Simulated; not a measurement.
# AlN with Ge replacing Al — gradients around a point defect

Defect: Ge replacing Al, cell charge +1, 48 atoms; a supercell of AlN (wurtzite type, P6_3mc) built from an entry of the Crystallography Open Database (COD), with the ions relaxed around the defect (PBE).

```xyz
48
Lattice="9.3300 0.0000 0.0000 -3.1100 5.3867 0.0000 0.0000 0.0000 9.9600" Properties=species:S:1:pos:R:3 pbc="T T T"
Ge    1.5563    0.8979    0.0075
Al    1.5557    0.8981    4.9835
Al    0.0221    3.6044    0.0156
Al    0.0040    3.5935    4.9813
Al    4.6868    0.8892    0.0069
Al    4.6682    0.8968    4.9814
Al    3.1090    3.6121    0.0092
Al    3.1098    3.5940    4.9813
Al    7.7546    0.8818    0.0088
Al    7.7711    0.8946    4.9805
Al    6.1973    3.5818    0.0125
Al    6.2154    3.5894    4.9798
Al   -0.0233    1.8052    2.5095
Al   -0.0022    1.7934    7.4310
Al   -1.5580    4.4640    2.5104
Al   -1.5581    4.4879    7.4312
Al    3.1346    1.8097    2.5089
Al    3.1120    1.7970    7.4331
Al    1.5580    4.4908    2.5022
Al    1.5573    4.4902    7.4621
Al    6.2194    1.7944    2.4976
Al    6.2206    1.7965    7.4582
Al    4.6644    4.4893    2.4998
Al    4.6648    4.4881    7.4610
N     1.5553    0.8979    1.8942
N     1.5552    0.8979    6.8853
N     0.0001    3.5912    1.8996
N    -0.0012    3.5904    6.8885
N     4.6638    0.8974    1.8974
N     4.6651    0.8984    6.8861
N     3.1083    3.5901    1.8996
N     3.1097    3.5906    6.8854
N     7.7765    0.8972    1.8986
N     7.7750    0.8974    6.8849
N     6.2207    3.5928    1.9015
N     6.2203    3.5915    6.8836
N     0.0029    1.7943    4.3951
N     0.0086    1.7902    9.3684
N    -1.5543    4.4922    4.3954
N    -1.5550    4.4989    9.3686
N     3.1069    1.7934    4.3948
N     3.0983    1.7883    9.3689
N     1.5548    4.4893    4.3961
N     1.5550    4.4901    9.3694
N     6.2203    1.7957    4.3929
N     6.2261    1.8029    9.3662
N     4.6639    4.4882    4.3942
N     4.6637    4.4838    9.3683
```

Sites (sets of like atoms) are named by element and the number of their first atom in this list.

The defect sits at fractional position (0.2224, 0.1667, 0.0008).

Method: Kohn–Sham DFT, PBE, plane waves and PAW (field gradients read without the response of the frozen cores, which leaves them typically 4 to 6 % off), scalar-relativistic, 420 eV cutoff, Γ-centred 3×4×3 k-points, Fermi–Dirac smearing 0.01 eV, cell charge +1.

Conventions: |V_zz| ≥ |V_yy| ≥ |V_xx|, η = (V_xx − V_yy)/V_zz, C_Q = eQV_zz/h.

Moments used: Q(73Ge) = -196.0 mb; Q(14N) = 20.44 mb; Q(27Al) = 146.6 mb.

Q: What gradients do the nuclei at and around the defect feel?

A: The run is not spin-polarised.

```json
{"site": "Ge", "atoms alike": "1", "distance (Å)": "0.00", "to the next image (Å)": "6.22", "V_zz (10²¹ V/m²)": "0.64", "η": "0.81", "C_Q (MHz)": "-3.05"}
{"site": "N42", "atoms alike": "1", "distance (Å)": "1.88", "to the next image (Å)": "6.50", "V_zz (10²¹ V/m²)": "4.07", "η": "0.05", "C_Q (MHz)": "2.01"}
{"site": "N40", "atoms alike": "1", "distance (Å)": "1.88", "to the next image (Å)": "4.80", "V_zz (10²¹ V/m²)": "4.08", "η": "0.07", "C_Q (MHz)": "2.02"}
{"site": "N38", "atoms alike": "1", "distance (Å)": "1.88", "to the next image (Å)": "4.80", "V_zz (10²¹ V/m²)": "4.08", "η": "0.08", "C_Q (MHz)": "2.02"}
{"site": "N25", "atoms alike": "1", "distance (Å)": "1.89", "to the next image (Å)": "6.50", "V_zz (10²¹ V/m²)": "3.91", "η": "0.01", "C_Q (MHz)": "1.93"}
{"site": "N26", "atoms alike": "1", "distance (Å)": "3.08", "to the next image (Å)": "6.88", "V_zz (10²¹ V/m²)": "0.030", "η": "0.52", "C_Q (MHz)": "0.015"}
{"site": "Al15", "atoms alike": "1", "distance (Å)": "3.09", "to the next image (Å)": "5.36", "V_zz (10²¹ V/m²)": "0.80", "η": "0.42", "C_Q (MHz)": "2.82"}
{"site": "Al13", "atoms alike": "1", "distance (Å)": "3.09", "to the next image (Å)": "5.35", "V_zz (10²¹ V/m²)": "0.79", "η": "0.41", "C_Q (MHz)": "2.79"}
{"site": "Al17", "atoms alike": "1", "distance (Å)": "3.10", "to the next image (Å)": "6.92", "V_zz (10²¹ V/m²)": "0.88", "η": "0.41", "C_Q (MHz)": "3.13"}
{"site": "Al18", "atoms alike": "1", "distance (Å)": "3.11", "to the next image (Å)": "6.95", "V_zz (10²¹ V/m²)": "1.57", "η": "0.12", "C_Q (MHz)": "5.56"}
{"site": "Al16", "atoms alike": "1", "distance (Å)": "3.11", "to the next image (Å)": "5.39", "V_zz (10²¹ V/m²)": "1.62", "η": "0.10", "C_Q (MHz)": "5.73"}
{"site": "Al14", "atoms alike": "1", "distance (Å)": "3.11", "to the next image (Å)": "5.39", "V_zz (10²¹ V/m²)": "1.62", "η": "0.09", "C_Q (MHz)": "5.73"}
{"site": "Al10", "atoms alike": "1", "distance (Å)": "5.87", "to the next image (Å)": "5.88", "V_zz (10²¹ V/m²)": "0.53", "η": "0.43", "C_Q (MHz)": "1.86"}
{"site": "N45", "atoms alike": "1", "distance (Å)": "6.46", "to the next image (Å)": "6.47", "V_zz (10²¹ V/m²)": "0.053", "η": "0.75", "C_Q (MHz)": "0.026"}
```

The nearest sites are listed, then the nearest (where missing) and the farthest of each element: 14 of 48 sites, with |V_zz| up to 0.88 on the others.

In the pure host the sites of Al and N aren't cubic and carry a gradient already, which isn't given here, so their values aren't the defect's effect alone.

The impurity has 4 N at 1.88–1.89 Å; also 1 N at 3.08 Å.

The defect repeats with the cell of 48 atoms, so it feels its images. Al10 and N45 lie about as near to a second image as to the first, so V_zz and η there (zeros too) aren't those beside a lone defect. The shape of the repeated cell lowers the symmetry of the defect's site from 3m to 1, so η and the spread among like neighbours partly reflect the cell. A uniform background compensates the cell's charge. The cell keeps the host's lattice, and with the defect in it the PBE pressure is 6 GPa (in a charged cell this depends on the convention for the mean potential).

Time and hardware: the run behind this (48 atoms in its input) took 86 s on 4 threads of Intel Xeon 6975P-C (Granite Rapids), with a peak memory of 2.6 GiB. Command: `dft run input.yaml --threads 4 --pin off --max-ram 8192MiB --backend cpu --events-out ev --progress --plain --runs-dir out`. The machine was shared, so the time is rough. The program was a development build.
